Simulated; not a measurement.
The cell is Ba2H3I (P-3m1) from a database of computed structures; cell and atoms were relaxed with r2SCAN. It is trigonal, P-3m1 (No. 164); conventional cell a = 4.510 Å, c = 8.100 Å, 23.78 Å³ an atom. Ba is surrounded by 7 H at 2.62–3.00 Å and 3 I at 3.65 Å; H is surrounded by 4 Ba at 2.62–2.65 Å; H is surrounded by 6 Ba at 3.00 Å; I is surrounded by 6 Ba at 3.65 Å.

5 runs of the program on this cell differ in the functional (and in the settings that go with it). Levels are in eV from each run's valence top; v1 is the last filled band, c1 the first empty one.

Run A, mean stress -2.8 GPa (compression positive):

| point | v5 | v3 | v1 | c1 | c2 | c3 |
| --- | --- | --- | --- | --- | --- | --- |
| Γ | -3.61 | -2.29 | -0.05 | 2.50 | 2.61 | 2.61 |
| M | -3.33 | -2.29 | -1.68 | 2.64 | 3.12 | 3.30 |
| K | -3.44 | -1.97 | -1.78 | 2.33 | 2.33 | 2.99 |
| A | -2.75 | -2.31 | 0.00 | 2.42 | 2.42 | 2.57 |
| L | -3.28 | -2.10 | -1.80 | 2.04 | 2.80 | 2.94 |
| H | -3.46 | -1.96 | -1.85 | 3.01 | 3.01 | 3.18 |

Run B, mean stress -0.1 GPa (compression positive):

| point | v5 | v3 | v1 | c1 | c2 | c3 |
| --- | --- | --- | --- | --- | --- | --- |
| Γ | -3.94 | -2.38 | -0.04 | 4.33 | 4.48 | 4.48 |
| M | -3.48 | -2.46 | -1.89 | 4.48 | 5.03 | 5.24 |
| K | -3.63 | -2.14 | -2.01 | 4.19 | 4.19 | 4.95 |
| A | -3.01 | -2.40 | 0.00 | 4.23 | 4.23 | 4.41 |
| L | -3.44 | -2.31 | -2.03 | 3.82 | 4.69 | 4.78 |
| H | -3.63 | -2.12 | -2.10 | 4.89 | 4.89 | 5.05 |

Run C, mean stress -0.1 GPa (compression positive):

| point | v5 | v3 | v1 | c1 | c2 | c3 |
| --- | --- | --- | --- | --- | --- | --- |
| Γ | -3.89 | -2.36 | -0.04 | 4.15 | 4.29 | 4.29 |
| M | -3.45 | -2.43 | -1.86 | 4.30 | 4.84 | 5.04 |
| K | -3.60 | -2.11 | -1.98 | 4.01 | 4.01 | 4.75 |
| A | -2.97 | -2.38 | 0.00 | 4.05 | 4.05 | 4.24 |
| L | -3.41 | -2.28 | -2.00 | 3.65 | 4.50 | 4.60 |
| H | -3.59 | -2.09 | -2.06 | 4.70 | 4.70 | 4.87 |

Run D, mean stress -0.1 GPa (compression positive):

| point | v5 | v3 | v1 | c1 | c2 | c3 |
| --- | --- | --- | --- | --- | --- | --- |
| Γ | -3.86 | -2.35 | -0.03 | 3.65 | 3.78 | 3.78 |
| M | -3.43 | -2.39 | -1.84 | 3.79 | 4.33 | 4.53 |
| K | -3.57 | -2.08 | -1.96 | 3.50 | 3.50 | 4.25 |
| A | -2.94 | -2.37 | 0.00 | 3.55 | 3.55 | 3.76 |
| L | -3.39 | -2.25 | -1.98 | 3.15 | 4.00 | 4.10 |
| H | -3.56 | -2.07 | -2.04 | 4.19 | 4.19 | 4.36 |

Run E, mean stress +0.1 GPa (compression positive):

| point | v5 | v3 | v1 | c1 | c2 | c3 |
| --- | --- | --- | --- | --- | --- | --- |
| Γ | -3.46 | -2.18 | -0.04 | 2.79 | 2.86 | 2.86 |
| M | -3.20 | -2.18 | -1.62 | 2.93 | 3.39 | 3.57 |
| K | -3.30 | -1.87 | -1.73 | 2.63 | 2.63 | 3.28 |
| A | -2.65 | -2.20 | 0.00 | 2.69 | 2.69 | 2.93 |
| L | -3.15 | -2.01 | -1.74 | 2.33 | 3.06 | 3.24 |
| H | -3.31 | -1.86 | -1.80 | 3.28 | 3.28 | 3.46 |

**Question.** Match the runs to LDA, PBE, HSE06, DDH-PBE0, PBE0.

**Answer.** A is LDA, B is PBE0, C is DDH-PBE0, D is HSE06, E is PBE. In order of the gap: LDA 2.04, PBE 2.33, HSE06 3.15, DDH-PBE0 3.65, PBE0 3.82 eV.

No spin polarisation and no zero-point or thermal motion.

No spin-orbit coupling is included; it can move band edges with weight on the heavy atoms by tenths of an eV.

The stress of a hybrid is loosely converged in these runs.

The meshes of the hybrids are coarse, so their gaps aren't converged to the digits shown.

Time and hardware: 8 timed runs behind this (inputs of 6 atoms) needed 2.2 s to 2.3 min of wall time each (median 39 s), on 4 threads of Arm Neoverse V1. Of these: LDA single point, 2.2 s; PBE band structure, 3.9 s; PBE relaxation, 8.7 s; r2SCAN relaxation, 14 s; HSE06 single point, 84 s; PBE0 single point, 86 s. Launch command: `dft run input.yaml --threads 4 --pin off --max-ram 5529MiB --backend cpu --events-out ev --progress --plain --runs-dir out`. The times give a sense of scale, and aren't a controlled comparison. The hosts were shared, so the times are rough. The program was a development build.
